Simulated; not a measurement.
## CaF$_{2}$: symmetry broken, then relaxed

These are results of DFT PBE, scalar-relativistic, plane waves, PAW, not measurements. Settings: plane waves to 420 eV, k-mesh 6×6×4 (Γ-centred), Gaussian smearing 0.05 eV. No spin polarisation. Energies are free energies at this smearing, counted from the undisturbed cell; pressure is positive in compression.

Reference structure (relaxed at this level; this form isn't the usual structure):

```
Ca F
1.0
     3.53896    0.00000    0.00000
     0.00000    4.16153    0.00000
     0.00000    0.00000    5.97402
Ca F
2 4
Direct
  0.00000 0.14383 0.70200
  0.00000 0.85617 0.20200
  0.50000 0.08639 0.97944
  0.00000 0.63144 0.85156
  0.00000 0.36856 0.35156
  0.50000 0.91361 0.47944
```

The atoms are displaced (Å, in the unstrained cell):

| atom | ux | uy | uz |
| --- | --- | --- | --- |
| Ca1 | -0.001 | 0.004 | 0.006 |
| Ca2 | 0.002 | 0.013 | 0.008 |
| F3 | -0.011 | -0.011 | 0.002 |
| F4 | -0.001 | 0.007 | -0.013 |
| F5 | -0.001 | -0.001 | -0.015 |
| F6 | 0.012 | -0.012 | 0.012 |

The cell is strained by (-0.0112, 0.0235, -0.0122, -0.0278, 0.0032, 0.0776) (xx, yy, zz, yz, xz, xy; engineering shear). Cell and atoms are then relaxed.

Question: Does the relaxation return to the undisturbed structure?

Answer: Yes (up to a choice of domain or origin): same space group and volume, and an energy 0.0 meV/atom from it. The disturbance itself cost 12.5 meV/atom. The final space group reads Pmc2_1 (tolerance 0.05 Å) and the volume changes by -0.02 %.

Final structure:

```
Ca F
1.0
     3.53874    0.00931    0.00095
     0.01132    4.16125   -0.00090
     0.00143   -0.00128    5.97340
Ca F
2 4
Direct
  0.99858 0.14398 0.70196
  0.00141 0.85594 0.20195
  0.49991 0.08643 0.97965
  0.00186 0.63150 0.85139
  0.99818 0.36852 0.35144
  0.50005 0.91363 0.47961
```

The relaxation, step by step (energy from the first step; small jumps at an unchanged geometry come where the plane waves are selected anew for the new cell):

```
step  ΔE (meV/atom) largest force component (eV/Å) pressure (GPa)
   1            0.0                           0.284           -0.08
   2           -7.4                           0.267           -0.18
   3          -11.3                           0.020            0.11
   4          -11.2                           0.007           -0.03
   5          -12.2                           0.007            0.09
   6          -12.4                           0.001            0.00
   7          -12.5                           0.001            0.01
```

Cost: 3 runs of about 2.4 core-minutes in all, on Arm Neoverse V2 (shared hosts).